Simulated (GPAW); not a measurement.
Runs of GPAW 26.7.0 on TaN. Symmetry: Fm-3m, No. 225, cubic system. The conventional cell has a = 4.423 Å, b = 4.423 Å, c = 4.423 Å, α = 90.00°, β = 90.00°, γ = 90.00°. Ta (site symmetry m-3m) is surrounded by 6 N at 2.21 Å. Around N (site symmetry m-3m) lie 6 Ta at 2.21 Å. The cell comes from a database or a generator and needn't be the stable form of this composition.

| task | level | potentials or basis | U | cell | k mesh | optimizer | fmax | max steps | convergence | band path | gap on the mesh (eV) | pressure (GPa) | relaxed volume (Å³/atom) |
| --- | --- | --- | --- | --- | --- | --- | --- | --- | --- | --- | --- | --- | --- |
| relaxation of cell and atoms | PBEsol+D3(BJ)+ATM | PAW data sets generated in the run's folder for this functional, pw | - | relaxed | 10 × 10 × 10 | BFGS | 0.02 eV/Å | 60 | density=1e-05 forces=0.0001 | - | none | 0.0 | 10.30 |
| band structure | PBE+U | GPAW PAW data sets (gpaw-data 1.2.1), pw | Ta d U = 4 eV | as given | 8 × 8 × 8 | - | - | - | - | GXWKGLUWLK,UX | - | 9.2 | - |
| band structure | LDA | the program's PAW data sets (release 1.2.1) made for this functional, other valence, pw | - | as given | 8 × 8 × 8 | - | - | - | - | GXWKGLUWLK,UX | - | -9.0 | - |
| relaxation of cell and atoms | PBEsol+D3(BJ) | PAW data sets generated in the run's folder for this functional, pw | - | relaxed | 10 × 10 × 10 | BFGS | 0.02 eV/Å | 60 | density=1e-05 forces=0.0001 | - | none | 0.0 | 10.25 |
| relaxation of cell and atoms | PBEsol+D4 | PAW data sets generated in the run's folder for this functional, pw | - | relaxed | 10 × 10 × 10 | BFGS | 0.02 eV/Å | 60 | density=1e-05 forces=0.0001 | - | none | 0.0 | 10.37 |
| relaxation of cell and atoms | PBEsol | PAW data sets generated in the run's folder for this functional, pw | - | relaxed | 10 × 10 × 10 | BFGS | 0.02 eV/Å | 60 | density=1e-05 forces=0.0001 | - | none | 0.3 | (b) |
| relaxation of cell and atoms | PBEsol+D3 | PAW data sets generated in the run's folder for this functional, pw | - | relaxed | 10 × 10 × 10 | BFGS | 0.02 eV/Å | 60 | density=1e-05 forces=0.0001 | - | none | 0.0 | (a) |

Alike in all rows: no spin polarisation; cutoff (eV) 800; smearing fermi-dirac 0.05 eV.

Estimate the missing entries.

(a) 10.29; (b) 10.45.

Caveats: the real-space grid changes only in steps as the cell moves (some runs); pairwise dispersion overbinds metals, which lowers pressure and volume (some runs); spin-orbit coupling is left out, which moves the levels of the heavy elements (some runs); U without spin polarisation on a metal has little footing (some runs).

A k mesh can miss the band edges, and the runs leave out spin-orbit coupling on Ta.

A gap of «none» marks a metal or a gap under the smearing width.

The runs don't all hold the same shells in valence.

Timing: 7 timed runs behind this (inputs of 2 atoms) took 14 s to 2.3 min of wall time each (median 68 s), on one thread of AMD EPYC 9R45 (Zen 5) or Arm Neoverse V2. Among them: PBE+U band structure, 14 s; LDA band structure, 17 s; PBEsol cell relaxation, 53 s; PBEsol+D3(BJ) cell relaxation, 68 s; PBEsol+D3 cell relaxation, 68 s; PBEsol+D4 cell relaxation, 2.3 min. The times give a sense of scale, and aren't a controlled comparison. The hosts were shared with other jobs.
